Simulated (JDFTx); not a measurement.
Input of a JDFTx 1.7.0 (patched build) run:

AlP.in

```
lattice \
    0.0000000000     5.1504485527     5.1504485527 \
    5.1504485527     0.0000000000     5.1504485527 \
    5.1504485527     5.1504485527     0.0000000000
coords-type Lattice
ion P      0.7500000000     0.7500000000     0.7500000000 1
ion Al     0.0000000000     0.0000000000     0.0000000000 1

ion-species pseudo/P.upf
ion-species pseudo/Al.upf
elec-cutoff 22 176
elec-ex-corr gga-PBEsol
kpoint-folding 8 8 8
elec-smearing Fermi 0.0018374661
elec-n-bands 9
electronic-SCF nIterations 100 energyDiffThreshold 1e-09
electronic-minimize nIterations 30 energyDiffThreshold 1e-7
converge-empty-states yes
forces-output-coords Cartesian

dump-name run.$VAR
dump End Ecomponents EigStats BandEigs Kpoints Forces Stress
```

Potentials or basis: PseudoDojo-SR-PBEsol-0.4.1-standard with smoothed tails.

Run with:

```sh
$ jdftx -c 1 -i AlP.in -o AlP.out
```

Task: Estimate the band gap on the k mesh.

Result: 1.43 eV, indirect (least direct gap 3.21 eV).

Task: What does it give for the Loewdin charges?

Result: P -0.31; Al +0.37 e.

Task: Estimate the pressure.

Result: 0.9 GPa.

Caveat: the empty levels aren't tightly converged.

**Measured values to compare with.**

From a printed reference work, data compilation, for a bulk crystal of AlP at 4.2 K: band gap 2.505 eV (indirect).

Against the measured gap of AlP, 2.505 eV (indirect; 4.2 K; a printed reference work, data compilation), the calculated 1.43 eV is off by -1.08 eV. The value is that of PBEsol on a finite k mesh, which can miss the band edges, without temperature or zero-point motion. Semilocal functionals fall short of measured gaps as a rule.

A run of the PBEsol single point behind this (2 atoms in its input) took 20 s of wall time on one thread of Arm Neoverse V1. The host was shared, so the time is rough.
